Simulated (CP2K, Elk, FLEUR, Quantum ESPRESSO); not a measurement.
# One calculation of ScF3, 4 ways

```xyz
4
Lattice="4.0125 0.0000 0.0000 0.0000 4.0125 0.0000 0.0000 0.0000 4.0125" Properties=species:S:1:pos:R:3 pbc="T T T"
Sc    0.0000    0.0000    0.0000
F     0.0000    0.0000    2.0062
F     0.0000    2.0062    0.0000
F     2.0062    0.0000    0.0000
```

Alike in all runs: task band structure; functional LDA; k mesh 7 × 7 × 7; occupations fermi-dirac, width 0.05 eV; no spin polarisation; no spin-orbit coupling. LDA stands for any of its common fits. Pressure is positive in compression and, in plane waves, holds the error of the finite cutoff. Gaps are the smaller of the mesh's and the band path's.

```tsv
program and potentials	plane-wave cutoff (eV)	notes	band gap (eV)	pressure (GPa)
Quantum ESPRESSO, PseudoDojo 0.4.1 SR LDA standard	1143	-	6.24	-3.17
CP2K, GTH_POTENTIALS Sc GTH-PADE-q11, F GTH-PADE-q7; TZVP-MOLOPT-PBE-GTH basis	-	atomic basis	6.13	-2.94
FLEUR, all-electron, FLAPW	-	-	6.20	-
Elk, all-electron APW+lo	-	-	6.19	-
```

The band gap spans 6.13 (CP2K, GTH_POTENTIALS Sc GTH-PADE-q11, F GTH-PADE-q7; TZVP-MOLOPT-PBE-GTH basis) to 6.24 eV (Quantum ESPRESSO, PseudoDojo 0.4.1 SR LDA standard), with all-electron results at 6.19 to 6.20. The pressure spans -3.17 (Quantum ESPRESSO, PseudoDojo 0.4.1 SR LDA standard) to -2.94 GPa (CP2K, GTH_POTENTIALS Sc GTH-PADE-q11, F GTH-PADE-q7; TZVP-MOLOPT-PBE-GTH basis). The paths' points differ, which is worth about 0.01 eV. Rows in atomic bases carry the error of their basis and grid, which can be large.

Differences between rows come from potentials, basis sets and numerical settings, since the functional is the same but for its coding. Runs on potential files found faulty are left out.

Wall time with 4 atoms in the input: LDA band structure in Quantum ESPRESSO, 1.9 min on one thread. Time covers all that its run computed. The hosts were shared, so the times are rough. The version of Quantum ESPRESSO was 7.5.
